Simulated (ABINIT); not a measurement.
# AlAs (F-43m) in ABINIT: notebook

Aim: see how the results for AlAs move with the level of theory and the settings. Levels: LDA, PBE. Tasks: single point.

Program: ABINIT 10.8.3 (patched build). These are calculated values, not measurements. Logs are shortened: lines on timing, memory, paths and dates and some standing lists are left out, and cuts for length are marked. The log counts tension as positive stress, the text compression.

### 1 The crystal as given

The structure is cubic, space group F-43m (No. 216). The conventional cell has a = 5.661 Å, b = 5.661 Å, c = 5.661 Å, α = 90.00°, β = 90.00°, γ = 90.00°. As (site symmetry -43m) has 4 Al at 2.45 Å as nearest neighbours. Al (site symmetry -43m) has 4 As at 2.45 Å as nearest neighbours.

### 2 Single point, LDA

run.abi

```
pp_dirpath "./"
pseudos "As.LDA_PW-JTH_sp.xml, Al.LDA_PW-JTH.xml"

acell 4.0027900669 4.0027900669 4.0027900669 Angstrom
rprim
     0.0000000000     0.7071067812     0.7071067812
     0.7071067812     0.0000000000     0.7071067812
     0.7071067812     0.7071067812     0.0000000000
ntypat 2
znucl 33 13
natom 2
typat 1 2
xred
     0.7500000000     0.7500000000     0.7500000000
     0.0000000000     0.0000000000     0.0000000000

ecut 15.0
pawecutdg 30.0

kptopt 1
ngkpt 6 6 6
nshiftk 1
shiftk 0.0 0.0 0.0

ixc 7

nband 8
occopt 3
tsmear 0.05 eV

nstep 100
tolvrs 1.0e-9

iomode 3
prtwf 0
prteig 0
prtebands 0
prtden 1
prtvha 1
prtvclmb 1
prtpot 1
```

Potentials or basis: JTH PAW LDA v2.0 sp.

Started as:

```
abinit run.abi > log 2>&1
```

run.abo:

```text
.Version 10.8.3 of ABINIT
 Symmetries : space group F-4 3 m (#216); Bravais cF (face-center cubic)
================================================================================
 Values of the parameters that define the memory need of the present run
     intxc =       0    ionmov =       0      iscf =      17    lmnmax =       8
     lnmax =       4     mgfft =      30  mpssoang =       2    mqgrid =    3001
     natom =       2  nloc_mem =       2    nspden =       1   nspinor =       1
    nsppol =       1      nsym =      24    n1xccc =       1    ntypat =       2
    occopt =       3   xclevel =       1
       mpw =         869          nfft =       27000          nkpt =          16
 PAW method is used; the additional fine FFT grid is defined by:
   mgfftf=        40    nfftf =     64000
================================================================================
================================================================================

--------------------------------------------------------------------------------
------------- Echo of variables that govern the present computation ------------
--------------------------------------------------------------------------------
 -outvars: echo values of preprocessed input variables --------
            acell      7.5641769659E+00  7.5641769659E+00  7.5641769659E+00 Bohr
              amu      7.49215900E+01  2.69815390E+01
             ecut      1.50000000E+01 Hartree
              ixc           7
         kptrlatt        6    0    0      0    6    0      0    0    6
          kptrlen      4.53850618E+01
            natom           2
            nband           8
            ngfft          30      30      30
          ngfftdg          40      40      40
             nkpt          16
            nstep         100
             nsym          24
           ntypat           2
           occopt           3
        pawecutdg      3.00000000E+01 Hartree
        prtebands           0
           prteig           0
           prtpot           1
         prtvclmb           1
           prtvha           1
            prtwf           0
            rprim      0.0000000000E+00  7.0710678120E-01  7.0710678120E-01
                       7.0710678120E-01  0.0000000000E+00  7.0710678120E-01
                       7.0710678120E-01  7.0710678120E-01  0.0000000000E+00
          spgroup         216
           tolvrs      1.00000000E-09
           tsmear      1.83746611E-03 Hartree
            typat      1  2
           useylm           1
           xangst      4.2456000000E+00  4.2456000000E+00  4.2456000000E+00
                       0.0000000000E+00  0.0000000000E+00  0.0000000000E+00
            xcart      8.0230212402E+00  8.0230212402E+00  8.0230212402E+00
                       0.0000000000E+00  0.0000000000E+00  0.0000000000E+00
             xred      7.5000000000E-01  7.5000000000E-01  7.5000000000E-01
[... 131 lines left out ...]
 reduced coordinates (array xred) for    2 atoms
       0.750000000000      0.750000000000      0.750000000000
       0.000000000000      0.000000000000      0.000000000000
 rms dE/dt=  0.0000E+00; max dE/dt=  0.0000E+00; dE/dt below (all hartree)
    1       0.000000000000      0.000000000000      0.000000000000
    2       0.000000000000      0.000000000000      0.000000000000

 cartesian coordinates (angstrom) at end:
    1      4.24560000003749     4.24560000003749     4.24560000003749
    2      0.00000000000000     0.00000000000000     0.00000000000000

 cartesian forces (hartree/bohr) at end:
    1     -0.00000000000000    -0.00000000000000    -0.00000000000000
    2     -0.00000000000000    -0.00000000000000    -0.00000000000000
 frms,max,avg= 0.0000000E+00 0.0000000E+00   0.000E+00  0.000E+00  0.000E+00 h/b

 cartesian forces (eV/Angstrom) at end:
    1     -0.00000000000000    -0.00000000000000    -0.00000000000000
    2     -0.00000000000000    -0.00000000000000    -0.00000000000000
 frms,max,avg= 0.0000000E+00 0.0000000E+00   0.000E+00  0.000E+00  0.000E+00 e/A
 length scales=  7.564176965945  7.564176965945  7.564176965945 bohr
              =  4.002790066900  4.002790066900  4.002790066900 angstroms
 Fermi (or HOMO) energy (hartree) =   0.09295   Average Vxc (hartree)=  -0.34299
 Eigenvalues (hartree) for nkpt=  16  k points:
 kpt#   1, nband=  8, wtk=  0.00463, kpt=  0.0000  0.0000  0.0000 (reduced coord)
  -0.36947    0.06838    0.06838    0.06838    0.13637    0.22530    0.22530    0.22530
      occupation numbers for kpt#   1
   2.00000    2.00000    2.00000    2.00000    0.00000    0.00000    0.00000    0.00000
 prteigrs : prtvol=0 or 1, do not print more k-points.

--- !EnergyTerms
iteration_state     : {dtset: 1, }
comment             : Components of total free energy in Hartree
kinetic             :  3.11276434369563E+00
hartree             :  8.09811219309498E-01
xc                  : -7.42322707591853E+00
Ewald energy        : -8.41064345803409E+00
psp_core            :  8.24558587355438E-01
local_psp           : -1.98441824861282E+00
PAW spherical_terms :  4.39532031373946E+00
internal            : -8.67583431846542E+00
'-kT*entropy'       : -2.37192189064628E-09
total_energy        : -8.67583432083735E+00
total_energy_eV     : -2.36081478710443E+02
...

--- !EnergyTermsDC
iteration_state     : {dtset: 1, }
comment             : '"Double-counting" decomposition of free energy'
band_energy         : -8.32801204822298E-01
Ewald energy        : -8.41064345803409E+00
psp_core            :  8.24558587355438E-01
xc_dc               : -4.39639300695465E+00
PAW spherical_terms :  4.13944424940899E+00
internal            : -8.67583483304661E+00
'-kT*entropy'       : -2.37192189064628E-09
total_energy_dc     : -8.67583483541853E+00
total_energy_dc_eV  : -2.36081492712911E+02
...

--- !EnergyTermsWithPAWCore
iteration_state     : {dtset: 1, }
comment             : 'Components of total free energy, including PAW core contributions'
Total energy        : -2.49990534962482E+03
Total energy DC     : -2.49990535013940E+03
Total energy (eV)   : -6.80258900470350E+04
Total energy DC (eV): -6.80258900610375E+04
...

 Cartesian components of stress tensor (hartree/bohr^3)
  sigma(1 1)=  3.76962390E-05  sigma(3 2)=  0.00000000E+00
  sigma(2 2)=  3.76962390E-05  sigma(3 1)=  0.00000000E+00
  sigma(3 3)=  3.76962390E-05  sigma(2 1)=  0.00000000E+00

-Cartesian components of stress tensor (GPa)         [Pressure= -1.1091E+00 GPa]
- sigma(1 1)=  1.10906164E+00  sigma(3 2)=  0.00000000E+00
- sigma(2 2)=  1.10906164E+00  sigma(3 1)=  0.00000000E+00
- sigma(3 3)=  1.10906164E+00  sigma(2 1)=  0.00000000E+00

== END DATASET(S) ==============================================================
================================================================================

 -outvars: echo values of variables after computation  --------
            acell      7.5641769659E+00  7.5641769659E+00  7.5641769659E+00 Bohr
           etotal     -8.6758348354E+00
            fcart     -0.0000000000E+00 -0.0000000000E+00 -0.0000000000E+00
                      -0.0000000000E+00 -0.0000000000E+00 -0.0000000000E+00
            rprim      0.0000000000E+00  7.0710678120E-01  7.0710678120E-01
                       7.0710678120E-01  0.0000000000E+00  7.0710678120E-01
                       7.0710678120E-01  7.0710678120E-01  0.0000000000E+00
           strten      3.7696239022E-05  3.7696239022E-05  3.7696239022E-05
                       0.0000000000E+00  0.0000000000E+00  0.0000000000E+00
           xangst      4.2456000000E+00  4.2456000000E+00  4.2456000000E+00
                       0.0000000000E+00  0.0000000000E+00  0.0000000000E+00
             xred      7.5000000000E-01  7.5000000000E-01  7.5000000000E-01
                       0.0000000000E+00  0.0000000000E+00  0.0000000000E+00
 Calculation completed.
```

Wall time 3.3 s (1 thread of Arm Neoverse V2, shared host); peak memory 0.07 GiB.

What came out:

| Property | Result |
| --- | --- |
| Free energy | -236.0815 eV |
| Pressure | -1.1 GPa |
| Band gap on the k mesh | 1.34 eV, indirect (least direct gap 1.85 eV) |
| Valence electrons inside the program's atomic spheres | As 2.82; Al 0.76 |

Caveat: this set keeps more shells in the core, which shifts pressures and gaps.

### 3 Single point, PBE

run.abi

```
# Pseudopotentials
pp_dirpath "./"
pseudos "As.upf, Al.upf"

# Structure
acell 3*1.0
rprim
     0.0000000000     5.3486808231     5.3486808231
     5.3486808231     0.0000000000     5.3486808231
     5.3486808231     5.3486808231     0.0000000000
ntypat 2
znucl 33 13
natom 2
typat 1 2
xcart
     8.0230212347     8.0230212347     8.0230212347
     0.0000000000     0.0000000000     0.0000000000

# Plane-wave basis
ecut 38.0

# k points
kptopt 1
ngkpt 6 6 6
nshiftk 1
shiftk 0.0 0.0 0.0

# Exchange and correlation
ixc 11

# Bands and occupations
nband 13
occopt 3
tsmear 0.00183747

# SCF cycle
nstep 100
tolvrs 1.0e-10

# Output
iomode 3
prtwf 0
prtden 0
prteig 0
prtebands 0
enunit 2
```

Potentials or basis: PseudoDojo NC SR PBE v0.4.1 standard.

Started as:

```
abinit run.abi > log 2>&1
```

Run time: 42 s. Hardware: 1 thread of Arm Neoverse N1, shared host; peak memory 0.09 GiB.

It converged, with:

- Free energy: -2950.2331 eV
- Band gap on the k mesh: 1.44 eV, indirect (least direct gap 2.04 eV)
- Valence electrons inside the program's atomic spheres: As 12.43; Al 0.90

Levels at points of the mesh, in eV from the valence-band top:
```csv
k point,band 5,band 6,band 7,band 8,band 9,band 10,band 11,band 12,band 13
"(0.00, 0.00, 0.00)",-34.45,-11.87,0.00,0.00,0.00,2.05,4.29,4.29,4.29
"(0.50, 0.00, 0.00)",-34.45,-10.45,-5.57,-0.82,-0.82,2.14,4.69,4.69,7.76
"(0.50, 0.50, 0.00)",-34.44,-9.90,-5.43,-2.17,-2.17,1.44,2.30,10.33,10.33
```

Caveat: the cutoff is too short for stress, so the log's stress isn't used.
